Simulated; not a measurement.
Gradients and hyperfine constants around a point defect in HfO2 with Fe replacing Hf

Defect: Fe replacing Hf, cell charge -1, 24 atoms; a supercell of HfO2 (fluorite type, Fm-3m) built from a COD entry, with the ions relaxed around the defect (PBE).

Space group Fm-3m (No. 225); a = 10.2300 Å.

```csv
site,Wyckoff,site symmetry,x,y,z
Fe,4a,m-3m,0.0000,0.0000,0.0000
Hf2,24d,m.mm,0.2500,0.2500,0.0000
Hf8,4b,m-3m,0.5000,0.5000,0.5000
O9,32f,.3m,0.1265,0.1265,0.1265
O12,32f,.3m,0.6241,0.3759,0.3759
```

One atom of each set is listed; the run and its k-mesh use a cell of 24 atoms with edges of 7.23, 7.23, 7.23 Å.

Method: Kohn–Sham DFT, PBE, plane waves and PAW, scalar-relativistic, collinear spin, 420 eV cutoff, Γ-centred 3×3×3 k-points, Fermi–Dirac smearing 0.01 eV, cell charge -1. Start moments as typed (μB): 5 on each Fe, none on the rest. The program fits them to the shells of the files, so those used differ somewhat.

Conventions: |V_zz| ≥ |V_yy| ≥ |V_xx|, η = (V_xx − V_yy)/V_zz, C_Q = eQV_zz/h.

Moments used: Q(17O) = -25.58 mb; Q(177Hf) = 3365 mb. A dash for C_Q marks nuclei without such a moment.

A_iso = (2μ₀/3) g_e μB g_N μN ρ_s(0)/(2S h), the Fermi-contact part, from the all-electron spin density at the nucleus; none is given for heavy atoms that carry spin.

**Question.** What gradients do the nuclei at and around the defect feel?

**Answer.** The cell carries 5 unpaired electrons (S = 5/2).

```json
{"site": "Fe", "atoms alike": "1", "distance (Å)": "0.00", "to the next image (Å)": "7.23", "V_zz (10²¹ V/m²)": "0.00", "η": "–", "C_Q (MHz)": "–", "m (μB)": "3.90", "A_iso (MHz)": "-17.9 (57Fe)"}
{"site": "O9", "atoms alike": "8", "distance (Å)": "2.24", "to the next image (Å)": "5.56", "V_zz (10²¹ V/m²)": "1.59", "η": "0.00", "C_Q (MHz)": "-0.986", "m (μB)": "0.09", "A_iso (MHz)": "-7.3 (17O)"}
{"site": "Hf2", "atoms alike": "6", "distance (Å)": "3.62", "to the next image (Å)": "3.62", "V_zz (10²¹ V/m²)": "4.35", "η": "0.87", "C_Q (MHz)": "354", "m (μB)": "0.00", "A_iso (MHz)": "0.2 (177Hf)"}
{"site": "O12", "atoms alike": "8", "distance (Å)": "4.24", "to the next image (Å)": "4.24", "V_zz (10²¹ V/m²)": "-0.059", "η": "0.00", "C_Q (MHz)": "0.037", "m (μB)": "0.01", "A_iso (MHz)": "-0.6 (17O)"}
{"site": "Hf8", "atoms alike": "1", "distance (Å)": "5.12", "to the next image (Å)": "5.12", "V_zz (10²¹ V/m²)": "0.00", "η": "–", "C_Q (MHz)": "0", "m (μB)": "0.00", "A_iso (MHz)": "-1.4 (177Hf)"}
```

In the pure host every site is cubic and has no gradient, so all of these come from the defect and its images.

The impurity has 8 O at 2.24 Å. Its isomer shift, from the density at the nucleus and a line fitted to measured compounds (rms miss 0.11 mm/s), is 0.89 mm/s against α-Fe, with ΔE_Q = 0.00 mm/s.

The defect repeats with the cell of 24 atoms, so it feels its images. Hf2, O12 and Hf8 lie about as near to a second image as to the first, so V_zz and η there (zeros too) aren't those beside a lone defect. The relaxation keeps the site symmetry m-3m of the start, so the impurity can't leave its site; a start off the site could end lower. This high-symmetry form of HfO2 is unstable when cold, to shifts of the oxygen columns, towards the tetragonal form. The symmetry of the cell holds that distortion back, wholly or in part, and it would change the field gradients, the more the larger the distortion. A uniform background compensates the cell's charge. Without spin–orbit coupling the gradients at and beside Hf can be off by some per cent, at some sites by more. With a gap of 0.8 eV on this mesh, small gradients can still move by 0.1 × 10²¹ V/m² or more as the k-mesh gets denser. The cell keeps the host's lattice, and with the defect in it the PBE pressure is -6 GPa (in a charged cell this depends on the convention for the mean potential). Where η is near 1 the sign of V_zz means little. Semilocal functionals spread defect spins too far and underestimate core polarisation. Measured constants also hold orbital terms, which on transition-metal ions can be as large as the contact part and opposite in sign.

The run behind this (24 atoms in its input) took 2.1 min (wall time) on one thread of Arm Neoverse V1, with a peak memory of 0.98 GiB. Command: `dft run input.yaml --threads 1 --pin off --max-ram 3072MiB --backend cpu --events-out ev --progress --plain --runs-dir out`. The machine was shared with other jobs. The program was a development build.
